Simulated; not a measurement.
# SiO2: substituted relatives

The task here is to estimate one member of a computed series from the others.

Method: DFT LDA, scalar-relativistic, plane waves, PAW.

1 further run of the same task is left out (set aside as unsound or not needed).

## The structure to begin with

It takes space group Imma (No. 74, orthorhombic). The conventional cell has a = 5.230 Å, b = 9.476 Å, c = 8.873 Å, α = 90.00°, β = 90.00°, γ = 90.00°. Si (site symmetry m) is surrounded by 4 O at 1.59 to 1.61 Å. Around O (site symmetry mm2) lie 2 Si at 1.61 Å. Around O (site symmetry 2) lie 2 Si at 1.60 Å. O (site symmetry 2/m) has 2 Si at 1.59 Å as nearest neighbours.

Coordinates:

```cif
data_structure
_symmetry_space_group_name_H-M 'Imma'
_symmetry_Int_Tables_number 74
_cell_length_a 5.2301
_cell_length_b 9.4757
_cell_length_c 8.8734
_cell_angle_alpha 90.000
_cell_angle_beta 90.000
_cell_angle_gamma 90.000
_cell_volume 439.76
loop_
_atom_site_label
_atom_site_type_symbol
_atom_site_symmetry_multiplicity
_atom_site_Wyckoff_symbol
_atom_site_fract_x
_atom_site_fract_y
_atom_site_fract_z
_atom_site_occupancy
Si1 Si 8 h 0.00000 0.08345 0.84410 1
O1 O 4 e 0.50000 0.75000 0.37784 1
O2 O 8 g 0.75000 0.04029 0.75000 1
O3 O 4 a 0.00000 0.00000 0.00000 1
```

It goes back to an entry of the Materials Project, which need not be the stable form.

This cell was relaxed beforehand with the same method: volume 18.32 Å³/atom, gap on the mesh 5.43 eV.

Set-up of the first run:

File input.yaml:

```yaml
crystal:
  lattice:
    - [-2.5887150661, 4.6901351579, 4.3919903547]
    - [2.5887150661, -4.6901351579, 4.3919903547]
    - [2.5887150661, 4.6901351579, -4.3919903547]
  atoms:
    - { symbol: P, position: [0.9275554424, 0.844101521, 0.0834539215] }
    - { symbol: P, position: [0.7393524005, 0.155898479, 0.5834539215] }
    - { symbol: P, position: [0.0724445576, 0.155898479, 0.9165460785] }
    - { symbol: P, position: [0.2606475995, 0.844101521, 0.4165460785] }
    - { symbol: O, position: [0.1278353228, 0.8778353228, 0.25] }
    - { symbol: O, position: [0.8721646772, 0.1221646772, 0.75] }
    - { symbol: O, position: [0.7902925021, 0.5, 0.7902925021] }
    - { symbol: O, position: [0.2097074979, 0.0, 0.7097074979] }
    - { symbol: O, position: [0.2097074979, 0.5, 0.2097074979] }
    - { symbol: O, position: [0.7902925021, 0.0, 0.2902925021] }
    - { symbol: O, position: [0.0, 0.0, 0.0] }
    - { symbol: O, position: [0.5, 0.0, 0.5] }
basis:
  ecutwfc: 420
kpoints:
  mp_grid: { grid: [4, 4, 4] }
hamiltonian:
  xc: lda
scf:
  occupations: { method: gaussian, width: 0.1 }
output:
  forces: true
  stress: true
  eigenvalues: true
```

On the command line:

```
> dft run input.yaml --threads 2 --pin off --max-ram 5120MiB --backend cpu --events-out ev --progress --plain --runs-dir out
```

Among the steps run: A first look at the start (PO2); Rough relaxation on the coarse mesh (PO2); Full relaxation (PO2); Relaxation repeated from the new cell (PO2).

One table of the session follows, with a row left open; its other results are not shown here.

It belongs to the step «The crystals compared». Lengths are those of the vectors of the cell that was run:

```
           swap  volume (Å³/atom)  a (Å)  b (Å)  c (Å)  ΔH_f (eV/atom)
           none             18.32  6.998  6.998  6.998          -3.098
O → Se, Si → Sn             46.09  9.423  9.423  9.423           0.126
         Si → C             10.79  5.868  5.868  5.868          -0.881
         Si → P                 ?      ?      ?      ?               ?
```

Q: Estimate the row for Si → P from the others.

The run gave: volume (Å³/atom): 13.94; a (Å): 6.029; b (Å): 6.029; c (Å): 6.029; ΔH_f (eV/atom): -1.676. In the column «volume (Å³/atom)» it lies between Si → C (10.79) and none (18.32).

Lengths are those of the computed cell. Rows of earlier swaps come from the sessions before.

To keep in mind: The final runs have no spin polarisation, so no magnetic state was tried and one may lie lower.

Cost: 8 of the runs behind this (inputs of 12 atoms) took 5.7 s to 6.4 min of wall time each (median 85 s), on 2 threads of Arm Neoverse V2. Among them: LDA single point, 5.7 s; LDA cell relaxation (6 runs), 30 s to 6.4 min each. This isn't a like-for-like benchmark. The hosts were shared with other jobs. The program was a development build.
